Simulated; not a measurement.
## CdTe (F-43m), a vibration from a frozen displacement

All numbers below come from an electronic-structure code, DFT PBEsol, scalar-relativistic, plane waves, PAW. Settings: plane waves to 420 eV, k-mesh 4×4×4 (Γ-centred), Gaussian smearing 0.05 eV. Spin–orbit coupling is left out, which matters for the heavy elements here. No spin polarisation. Energies are free energies at this smearing, counted from the undisturbed cell; pressure is positive in compression.

Reference structure (relaxed at this level):

```
Cd Te
1.0
     6.48934    0.00000    0.00000
     0.00000   -6.48934    0.00000
     0.00000    0.00000   -6.48934
Cd Te
4 4
Direct
  0.00000 0.00000 0.00000
  0.50000 0.50000 0.00000
  0.50000 0.00000 0.50000
  0.00000 0.50000 0.50000
  0.75000 0.75000 0.75000
  0.25000 0.25000 0.75000
  0.25000 0.75000 0.25000
  0.75000 0.25000 0.25000
```

Atom 1 (Cd) is moved by x along the Cartesian unit vector (-0.707, 0.707, 0.000); the cell and all other atoms stay fixed. The cell's volume is 273.28 Å³; the moved atoms weigh 112.414 u together and the others 847.642 u. Some rows repeat others by symmetry and weren't run.

```csv
x (Å),ΔE (meV/cell),total force on the moved atoms along the move (eV/Å),pressure (GPa)
-0.2000,96.31,0.9870,0.1566
-0.1667,66.40,0.8105,0.1066
-0.1333,42.19,0.6401,0.0659
-0.1000,23.63,0.4756,0.0345
-0.0667,10.47,0.3149,0.0122
-0.0333,2.61,0.1566,-0.0012
0.0000,0.00,0.0000,-0.0057
0.0333,2.61,-0.1566,-0.0012
0.0667,10.47,-0.3149,0.0122
0.1000,23.63,-0.4756,0.0345
0.1333,42.19,-0.6401,0.0659
0.1667,66.40,-0.8105,0.1066
0.2000,96.31,-0.9870,0.1566
```

What frequency belongs to this motion?

The force constant is k = −dF/dx = 4.701 eV/Å², from the parabola through x = -0.0333, 0 and 0.0333. In every cell the moved atoms swing against the rest, so the mass is μ = m₁m₂/(m₁ + m₂) = 99.251 u, and ν̃ = 521.5 cm⁻¹ × √(|k|/μ) = 113 cm⁻¹. The pattern needn't be a normal mode: ν̃² is then a weighted mean of the squared nonzero frequencies at the zone centre of this cell, taken without macroscopic field, so it lies between the lowest and the highest of them.

How far does the harmonic law reach?

At x = -0.200 Å, kx²/2 = 94.03 meV against the computed 96.31 meV (+2.4 %): the well is still close to harmonic there.

The pressure changes with x². What does that say about the frequency under compression?

With E = k(V)x²/2, k ∝ V^(−2γ) and x scaling with the cell as V^(1/3), P − P0 = −∂E/∂V = (2γ − 2/3) ΔE/V. At x = 0.0667 Å, V(P − P0) = 273.28 × 0.01783 / 160.2 eV = 30.41 meV and ΔE = 10.47 meV, so γ = 1/3 + V(P − P0)/(2ΔE) = 1.78. This is the Grüneisen parameter of the motion under uniform scaling of the cell: shrinking the cell evenly by 1 % in volume raises the frequency by about 1.78 %.

Cost: 7 runs of about 1.4 core-minutes in all, on AMD EPYC 9R45 (Zen 5) (shared hosts).